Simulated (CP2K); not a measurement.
# Ti2Ag in CP2K: work function with PBE

Aim: the work function of Ti2Ag with PBE.

Everything below comes from runs of CP2K 2026.2. Logs are shortened: lines on timing, memory, paths and dates and some standing lists are left out, and cuts for length are marked.

### Step 1. The cell of the first run

The cell holds a slab with vacuum, 6 atoms: a = 2.945 Å, b = 2.945 Å, c = 24.796 Å, α = 90.00°, β = 90.00°, γ = 90.00°.

### Step 2. Work function, PBE (the (0 0 1) slab of Ti2Ag, cut from the database cell, not relaxed)

ti2ag_workfunction.inp

```
&GLOBAL
  PROJECT ti2ag_workfunction
  RUN_TYPE ENERGY_FORCE
  PRINT_LEVEL LOW
&END GLOBAL
&FORCE_EVAL
  METHOD QS
  &DFT
    BASIS_SET_FILE_NAME BASIS_MOLOPT_UZH
    POTENTIAL_FILE_NAME POTENTIAL_UZH
    &MGRID
      CUTOFF 450
      REL_CUTOFF 60
      NGRIDS 5
    &END MGRID
    &QS
      METHOD GPW
      EPS_DEFAULT 1.0E-10
    &END QS
    &KPOINTS
      SCHEME MONKHORST-PACK 9 9 1
      GAMMA_CENTERED T
      SYMMETRY T
      SYMMETRY_BACKEND SPGLIB
    &END KPOINTS
    &SCF
      SCF_GUESS ATOMIC
      EPS_SCF 1.0E-6
      MAX_SCF 100
      ADDED_MOS 36
      CHOLESKY OFF
      EPS_EIGVAL 1.0E-7
      &DIAGONALIZATION ON
        ALGORITHM STANDARD
      &END DIAGONALIZATION
      &MIXING ON
        METHOD BROYDEN_MIXING
        ALPHA 0.2
        BETA 1.5
        NBUFFER 8
      &END MIXING
      &SMEAR ON
        METHOD FERMI_DIRAC
        ELECTRONIC_TEMPERATURE 580.23
      &END SMEAR
    &END SCF
    &XC
      &XC_FUNCTIONAL PBE
      &END XC_FUNCTIONAL
    &END XC
    &PRINT
      &KPOINTS ON
      &END KPOINTS
      &MULLIKEN ON
      &END MULLIKEN
      &MO ON
        ENERGIES T
        OCCUPATION_NUMBERS T
        &EACH
          QS_SCF 0
        &END EACH
        ADD_LAST NUMERIC
      &END MO
      &LOWDIN ON
      &END LOWDIN
      &HIRSHFELD ON
        SHAPE_FUNCTION DENSITY
      &END HIRSHFELD
      &E_DENSITY_CUBE ON
        STRIDE 1
      &END E_DENSITY_CUBE
      &V_HARTREE_CUBE ON
        STRIDE 1
      &END V_HARTREE_CUBE
      &ELF_CUBE ON
        STRIDE 1
      &END ELF_CUBE
    &END PRINT
  &END DFT
  &SUBSYS
    &CELL
      A 2.9453282400 0.0000000000 0.0000000000
      B 0.0000000000 2.9453282400 0.0000000000
      C 0.0000000000 0.0000000000 24.7959886206
      PERIODIC XYZ
    &END CELL
    &COORD
      Ti  1.4726641200 1.4726641200 7.5000000000
      Ti  0.0000000000 0.0000000000 9.3561036312
      Ag  1.4726641200 1.4726641200 11.3840307506
      Ti  0.0000000000 0.0000000000 13.4119578700
      Ti  1.4726641200 1.4726641200 15.2680615012
      Ag  0.0000000000 0.0000000000 17.2959886206
    &END COORD
    &KIND Ti
      BASIS_SET TZVP-MOLOPT-PBE-GTH-q12
      POTENTIAL GTH-PBE-q12
    &END KIND
    &KIND Ag
      BASIS_SET TZVP-MOLOPT-PBE-GTH-q11
      POTENTIAL GTH-PBE-q11
    &END KIND
    &PRINT
      &ATOMIC_COORDINATES ON
      &END ATOMIC_COORDINATES
      &CELL ON
      &END CELL
      &SYMMETRY ON
      &END SYMMETRY
    &END PRINT
  &END SUBSYS
  &PRINT
    &FORCES ON
    &END FORCES
  &END PRINT
&END FORCE_EVAL
```

Potentials or basis: POTENTIAL_UZH Ti GTH-PBE-q12, Ag GTH-PBE-q11; TZVP-MOLOPT-PBE-GTH basis.

Started as:

```bash
$ OMP_NUM_THREADS=1 mpirun -n 2 cp2k.psmp -i ti2ag_workfunction.inp -o ti2ag_workfunction.out
```

ti2ag_workfunction.out:

```text

 CP2K| version string:                                       CP2K version 2026.2
 CP2K| Input file name                                    ti2ag_workfunction.inp

 GLOBAL| Force Environment number                                              1
 GLOBAL| Basis set file name                                    BASIS_MOLOPT_UZH
 GLOBAL| Potential file name                                       POTENTIAL_UZH
 GLOBAL| MM Potential file name                                     MM_POTENTIAL
 GLOBAL| Coordinate file name                                      __STD_INPUT__
 GLOBAL| Method name                                                        CP2K
 GLOBAL| Project name                                         ti2ag_workfunction
 GLOBAL| Run type                                                   ENERGY_FORCE
 GLOBAL| FFT library                                                       FFTW3
 GLOBAL| Diagonalization library                                       ScaLAPACK
 GLOBAL| Cholesky decomposition library                                ScaLAPACK
 GLOBAL| DGEMM library                                                      BLAS
 GLOBAL| Direct generalized diagonalization requested                          F
 GLOBAL| Matrix multiplication library                                 ScaLAPACK
 GLOBAL| Global print level                                                  LOW
 GLOBAL| Total number of message passing processes                             2
 GLOBAL| Number of threads for this process                                    1
 GLOBAL| CPU model name                                                  UNKNOWN

 CELL| Volume [angstrom^3]:                                           215.104171
 CELL| Vector a [angstrom]:       2.945     0.000     0.000   |a| =     2.945328
 CELL| Vector b [angstrom]:       0.000     2.945     0.000   |b| =     2.945328
 CELL| Vector c [angstrom]:       0.000     0.000    24.796   |c| =    24.795989
 CELL| Angle (b,c), alpha [degree]:                                    90.000000
 CELL| Angle (a,c), beta  [degree]:                                    90.000000
 CELL| Angle (a,b), gamma [degree]:                                    90.000000
 CELL| Numerically orthorhombic:                                             YES
 CELL| Periodicity                                                           XYZ

 CELL_REF| Volume [angstrom^3]:                                       215.104171
 CELL_REF| Vector a [angstrom     2.945     0.000     0.000   |a| =     2.945328
 CELL_REF| Vector b [angstrom     0.000     2.945     0.000   |b| =     2.945328
 CELL_REF| Vector c [angstrom     0.000     0.000    24.796   |c| =    24.795989
 CELL_REF| Angle (b,c), alpha [degree]:                                90.000000
 CELL_REF| Angle (a,c), beta  [degree]:                                90.000000
 CELL_REF| Angle (a,b), gamma [degree]:                                90.000000
 CELL_REF| Numerically orthorhombic:                                         YES
 CELL_REF| Periodicity                                                       XYZ

[... 8 lines left out ...]
 TOTAL NUMBERS AND MAXIMUM NUMBERS

  Total number of            - Atomic kinds:                                   2
                             - Atoms:                                          6
                             - Shell sets:                                     6
                             - Shells:                                        64
                             - Primitive Cartesian functions:                 34
                             - Cartesian basis functions:                    244
                             - Spherical basis functions:                    208

  Maximum angular momentum of- Orbital basis functions:                        3
                             - Local part of the GTH pseudopotential:          2
                             - Non-local part of the GTH pseudopotential:      4

 MODULE QUICKSTEP: ATOMIC COORDINATES IN ANGSTROM

   Atom Kind Element         X             Y             Z       Z(eff)     Mass
      1    1 Ti   22      1.472664      1.472664      7.500000  12.0000  47.8670
      2    1 Ti   22      0.000000      0.000000      9.356104  12.0000  47.8670
      3    2 Ag   47      1.472664      1.472664     11.384031  11.0000 107.8682
      4    1 Ti   22      0.000000      0.000000     13.411958  12.0000  47.8670
      5    1 Ti   22      1.472664      1.472664     15.268062  12.0000  47.8670
      6    2 Ag   47      0.000000      0.000000     17.295989  11.0000 107.8682

 Crystal Symmetry Information
       International Symbol:                                                P4mm
       Point Group Symbol:                                                   4mm
       Schoenflies Symbol:                                                 C4v^1
       Number of Symmetry Operations:                                          8

 SCF PARAMETERS         Density guess:                                    ATOMIC
                        --------------------------------------------------------
                        max_scf:                                             100
[... 48 lines left out ...]
 BRILLOUIN|    15           0.01235        0.00000        0.00000        0.00000
 *******************************************************************************

 Extrapolation method: initial_guess

 Number of electrons:                                                         70
 Number of occupied orbitals:                                                 35
 Number of molecular orbitals:                                                71

 Number of orbital functions:                                                208
 Number of independent orbital functions:                                    208

 SCF WAVEFUNCTION OPTIMIZATION

  Step     Update method      Time    Convergence         Total energy    Change
  ------------------------------------------------------------------------------
     1 NoMix/Diag. 0.20E+00    2.7     1.04475164      -307.6739344963 -3.08E+02
     2 Broy./Diag. 0.20E+00    2.9     0.18070977      -309.6453866750 -1.97E+00
     3 Broy./Diag. 0.20E+00    2.9     0.19169738      -308.9605822761  6.85E-01
     4 Broy./Diag. 0.20E+00    2.9     0.13545847      -308.1185280184  8.42E-01
     5 Broy./Diag. 0.20E+00    2.9     0.05244920      -307.4570711848  6.61E-01
     6 Broy./Diag. 0.20E+00    2.9     0.04194042      -306.5517759420  9.05E-01
     7 Broy./Diag. 0.20E+00    2.9     0.03224301      -306.0730515903  4.79E-01
     8 Broy./Diag. 0.20E+00    2.9     0.01585293      -306.1609338567 -8.79E-02
     9 Broy./Diag. 0.20E+00    2.9     0.00779376      -306.3513075177 -1.90E-01
    10 Broy./Diag. 0.20E+00    2.9     0.00552936      -306.4906746419 -1.39E-01
    11 Broy./Diag. 0.20E+00    2.9     0.00210056      -306.5182318003 -2.76E-02
[... 20 lines left out ...]
    32 Broy./Diag. 0.20E+00    2.9     0.00001435      -306.4877456106 -8.89E-05
    33 Broy./Diag. 0.20E+00    2.9     0.00000964      -306.4877289489  1.67E-05
    34 Broy./Diag. 0.20E+00    2.9     0.00000804      -306.4877453016 -1.64E-05
    35 Broy./Diag. 0.20E+00    2.9     0.00000340      -306.4877063368  3.90E-05
    36 Broy./Diag. 0.20E+00    2.9     0.00000349      -306.4876525936  5.37E-05
    37 Broy./Diag. 0.20E+00    2.9     0.00000331      -306.4876428922  9.70E-06
    38 Broy./Diag. 0.20E+00    2.9     0.00000462      -306.4876769583 -3.41E-05
    39 Broy./Diag. 0.20E+00    2.9     0.00000372      -306.4876888948 -1.19E-05
    40 Broy./Diag. 0.20E+00    2.9     0.00000326      -306.4876735855  1.53E-05
    41 Broy./Diag. 0.20E+00    2.9     0.00000076      -306.4876516658  2.19E-05

  *** SCF run converged in    41 steps ***

  Electronic density on regular grids:        -69.9999999996        0.0000000004
  Core density on regular grids:               69.9999999949       -0.0000000051
  Total charge density on r-space grids:       -0.0000000047
  Total charge density g-space grids:          -0.0000000047

  Overlap energy of the core charge distribution:               0.00000000054637
  Self energy of the core charge distribution:               -545.72482762025379
  Core Hamiltonian energy:                                    148.65353078743300
  Hartree energy:                                             131.43682635258665
  Exchange-correlation energy:                                -40.85105910450359
  Electronic entropic energy:                                  -0.00212207798978
  Fermi energy:                                                 0.10661502514101

  Total energy:                                              -306.48765166584616
  Total energy (extrapolated to T->0):                       -306.48659062685130

 MO| EIGENVALUES AND OCCUPATION NUMBERS FOR K POINT 1
 MO|
 MO|  Index      Eigenvalue [a.u.]        Eigenvalue [eV]             Occupation
 MO|      1              -1.987289             -54.076890               2.000000
 MO|      2              -1.984416             -53.998707               2.000000
 MO|      3              -1.983311             -53.968624               2.000000
 MO|      4              -1.981470             -53.918547               2.000000
 MO|      5              -1.125988             -30.639683               2.000000
 MO|      6              -1.125931             -30.638131               2.000000
[... 1064 lines left out ...]
 MO|     70               0.757339              20.608255               0.000000
 MO|     71               0.765576              20.832387               0.000000
 MO| Sum:                                                              69.168384
 MO| E(Fermi):            0.106615 a.u.          2.901142 eV

 [... the levels of further k-points ...]

 The electron density is written in Cube    file format to the file:

 ti2ag_workfunction-ELECTRON_DENSITY-1_0.cube

 !-----------------------------------------------------------------------------!
                     Mulliken Population Analysis

 #  Atom  Element  Kind  Atomic population                           Net charge
       1     Ti       1         11.996650                              0.003350
       2     Ti       1         11.991139                              0.008861
       3     Ag       2         11.021947                             -0.021947
       4     Ti       1         11.980411                              0.019589
       5     Ti       1         12.029027                             -0.029027
       6     Ag       2         10.980826                              0.019174
 # Total charge                             70.000000                  0.000000

 !-----------------------------------------------------------------------------!

 !-----------------------------------------------------------------------------!
                           Hirshfeld Charges

  #Atom  Element  Kind  Ref Charge     Population                    Net charge
      1       Ti     1      12.000         11.995                         0.005
      2       Ti     1      12.000         12.072                        -0.072
      3       Ag     2      11.000         10.871                         0.129
      4       Ti     1      12.000         12.065                        -0.065
      5       Ti     1      12.000         12.060                        -0.060
      6       Ag     2      11.000         10.937                         0.063

  Total Charge                                                           -0.000
 !-----------------------------------------------------------------------------!

 LOWDIN POPULATION ANALYSIS

 #  Atom  Element  Kind  Atomic population                           Net charge
       1     Ti       1         11.818021                              0.181979
       2     Ti       1         11.848912                              0.151088
       3     Ag       2         11.651659                             -0.651659
       4     Ti       1         11.697758                              0.302242
       5     Ti       1         11.783934                              0.216066
       6     Ag       2         11.199717                             -0.199717
 # Total charge                             70.000000                  0.000000

               ----- ELF is computed on the real space grid -----

 ELF is written in Cube    file format to the file:

 ti2ag_workfunction-ELF_S1-1_0.cube

 ENERGY| Total FORCE_EVAL ( QS ) energy [hartree]           -306.487660684162790

 FORCES| Atomic forces [hartree/bohr]
 FORCES|   Atom     x               y               z               |f|
 FORCES|      1 -4.00672828E-10 -4.01247084E-10  6.31162929E-03   6.31162929E-03
 FORCES|      2  3.71459724E-10  3.72134027E-10 -9.29082834E-03   9.29082834E-03
 FORCES|      3 -1.11172992E-10 -1.11481084E-10 -6.42998330E-04   6.42998330E-04
 FORCES|      4  4.25486430E-10  4.26435902E-10  1.82309507E-03   1.82309507E-03
 FORCES|      5 -4.56856656E-10 -4.57462777E-10  2.25300121E-03   2.25300121E-03
 FORCES|      6  8.83419218E-11  8.82025607E-11  2.15220384E-04   2.15220384E-04
 FORCES| Sum    -8.34144000E-11 -8.34184556E-11  6.69119283E-04
 FORCES| Total atomic force                                       6.69119283E-04
```

Wall time 2.3 min (2 MPI ranks of Arm Neoverse V1, shared host).

What came out:

```yaml
Free_energy: -8339.9534 eV
Largest_force: 0.478 eV/Å
Band_gap_on_the_k_mesh: none (metal or under the smearing width)
Mulliken_charges: Ti +0.00, +0.01, +0.02, -0.03; Ag -0.02, +0.02 e
Hirshfeld_charges: Ti +0.01, -0.07, -0.06; Ag +0.13, +0.06 e
Work_function_of_the_upper_face: 3.88 eV
Work_function_of_the_lower_face: 3.97 eV
```

Forces on the atoms (eV/Å):
```
Ti   0.000  0.000  0.325
Ti   0.000  0.000 -0.478
Ag   0.000  0.000 -0.033
Ti   0.000  0.000  0.094
Ti   0.000  0.000  0.116
Ag   0.000  0.000  0.011
```

Levels at points of the mesh, in eV from the Fermi level:
| k point | band 31 | band 32 | band 33 | band 34 | band 35 | band 36 | band 37 | band 38 | band 39 | band 40 |
| --- | --- | --- | --- | --- | --- | --- | --- | --- | --- | --- |
| (0.00, 0.00, 0.00) | -2.17 | -1.66 | -1.52 | -1.35 | 0.00 | 0.10 | 0.25 | 0.93 | 0.93 | 0.97 |

Caveat: Mulliken charges move with the basis; the two faces differ and no dipole correction was set, so the vacuum level slopes; the basis of atomic orbitals isn't converged, which shifts pressures, moduli and gaps.
